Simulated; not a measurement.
Cd2TeSe (R3m) from a database structure: an output whose functional has been blanked. The cell was relaxed with r2SCAN and then strained (epitaxial +5.19 % in the xy plane, free normal strain -4.24 %), with the atoms relaxed again with r2SCAN; k points keep the names of the unstrained zone.

```
Cd Te Se
1.0
     2.36187    1.36363    7.01963
    -2.36187    1.36363    7.01963
     0.00000   -2.72725    7.01963
Cd Te Se
2 1 1
Direct
  0.00214 0.00214 0.00214
  0.49222 0.49222 0.49222
  0.62710 0.62710 0.62710
  0.12854 0.12854 0.12854
```

```
scf.n_extra_bands = 5 over 36 filled bands (N_el = 72.0): the run solves 41 bands
Pseudopotential: Cd, paw, valence charge 20, recommended cutoff 420 eV
Pseudopotential: Te, paw, valence charge 16, recommended cutoff 420 eV
Pseudopotential: Se, paw, valence charge 16, recommended cutoff 420 eV
Crystal: 4 atoms, lattice volume = 135.649 Å³
Basis set: ecut = 420 eV, 2633 PW (Γ), FFT grids on a1−a2, a2, −a2+a3
Symmetry: 6 space group operations
Space group: R3m (ITA 160)
k-points: 32 of 216 (time reversal used)
preconditioner: auto → Resta (q_TF=auto, 2.455 Å⁻¹)  ε∞=4.4  [insulator: Δε(μ)=0.422 eV  σ=0.020 eV  ℏωp=19.1 eV]
SCF 1 converged in 7 iterations: F = -28959.956757 eV  dr2 = 4.78e-8
NSCF: frozen V_eff on 9 k-points
SCF converged after 7 iterations
Free energy (F): -28959.956757 eV
Fermi energy:    6.517561 eV
--- Per-component energies (eV) ---
  E_band       = -1751.876284
  E_kinetic    = 1305.984398
  E_local      = -12221.063845
  E_nonlocal   = -838.594389
  E_hartree    = 5944.102150
  E_xc         = -580.155673
  E_vxc        = -643.060339
  E_paw        = -14741.336890
  E_vpaw       = -1243.362306
  E_ewald      = -7828.891756
--- Forces (eV/Å), atoms counted from 1 ---
  atom   1  Cd      0.00000      0.00000    -0.01983
  atom   2  Cd      0.00000      0.00000    -0.00423
  atom   3  Te      0.00000      0.00000    -0.00073
  atom   4  Se      0.00000      0.00000      0.02479
--- Stress (GPa, compression-positive) ---
       -2.238175       0.000000       0.000000
        0.000000      -2.238175       0.000000
        0.000000       0.000000       1.154253
  P = ⅓ Tr σ = -1.1074 GPa (-11.074 kbar)
--- Band table (eV; the first three rows and the last of 32) ---
  k-point 0: bands = […, 2.5342, 5.3145, 5.3145, 6.1953, 6.2926, 6.2926, 6.7226, 7.9635, 11.2657, 11.2657, …]
  k-point 1: bands = […, 2.6456, 4.4822, 4.9426, 5.1582, 5.9905, 6.1326, 7.8239, 8.9232, 11.0767, 11.2422, …]
  k-point 2: bands = […, 2.6806, 3.4459, 4.1435, 4.8895, 5.4468, 5.4762, 8.9000, 9.4798, 11.0169, 11.5043, …]
  k-point 31: bands = […, 3.8794, 4.1000, 5.4548, 5.4548, 6.0724, 6.0724, 7.7476, 8.3316, 11.5083, 11.6483, …]
```

bands.tsv, columns around the gap (it counts bands from 0):
```tsv
# k_distance	band_31	band_32	band_33	band_34	band_35	band_36	band_37	band_38	band_39
# fermi_ev = 6.517561
# [0, 0, 0] at k_distance = 0.000000
# [-0.5, -0.5, -0.5] at k_distance = 0.447544
# [-0.5, -0.1875177816, -0.8124822184] at k_distance = 1.278827
# [-0.1875177816, 0.1875177816, -0.5] at k_distance = 1.592277
# [0, 0, -0.5] at k_distance = 2.091123
# [0, 0.3437588908, -0.3437588908] at k_distance = 2.572687
# [-0.3437588908, 0, -0.6562411092] at k_distance = 2.874892
# [-0.5, 0, -0.5] at k_distance = 3.290534
# [-0.041667, -0.005208, 0.036458] at k_distance = 4.123528
# levels_relative_to = fermi_ev
0.000	-1.203	-1.203	-0.322	-0.225	-0.225	0.205	1.446	4.748	4.748
0.448	-2.418	-1.063	-1.063	-0.445	-0.445	1.230	1.814	4.991	5.131
1.279	-3.941	-2.430	-2.212	-1.349	-1.114	3.385	3.452	4.228	4.890
1.592	-3.941	-2.430	-2.212	-1.349	-1.114	3.385	3.452	4.228	4.890
2.091	-3.729	-1.952	-1.803	-1.741	-1.274	2.622	3.015	4.668	4.967
2.573	-3.920	-2.531	-2.145	-1.404	-1.117	3.396	3.517	4.369	5.073
2.875	-3.920	-2.531	-2.145	-1.404	-1.117	3.396	3.517	4.369	5.073
3.291	-4.013	-2.056	-1.566	-0.858	-0.654	1.822	2.438	3.242	5.600
4.124	-1.408	-1.239	-0.721	-0.280	-0.167	0.495	1.684	4.711	4.830
```
In order the rows are Γ, T, H₂, H₀, L, S₀, S₂, F, (-0.042, -0.005, 0.036).

Task: Which functional gave these numbers?
A. PBE
B. r2SCAN0
C. LDA
D. r2SCAN

Result: A. PBE. There is no exchange loop, so no exact exchange. PBE gives an indirect gap of 0.37 eV, from k = (-0.042, -0.005, 0.036) to Γ; the least direct gap is 0.43 eV at Γ. Within one family of functionals the choice rests on the size of the gap and stress, not on a line of the log.

Run as `dft run input.yaml --threads 4 --pin off --max-ram 4608MiB --backend cpu --events-out ev --progress --plain --runs-dir out`. Wall time 1.9 s on 4 threads of AMD EPYC 9R45 96-Core Processor (Zen 5), on a shared host; peak host memory 0.58 GiB.

No spin polarisation and no zero-point or thermal motion.

Spin-orbit coupling is left out, which matters wherever the heavy atoms make up the band edges.
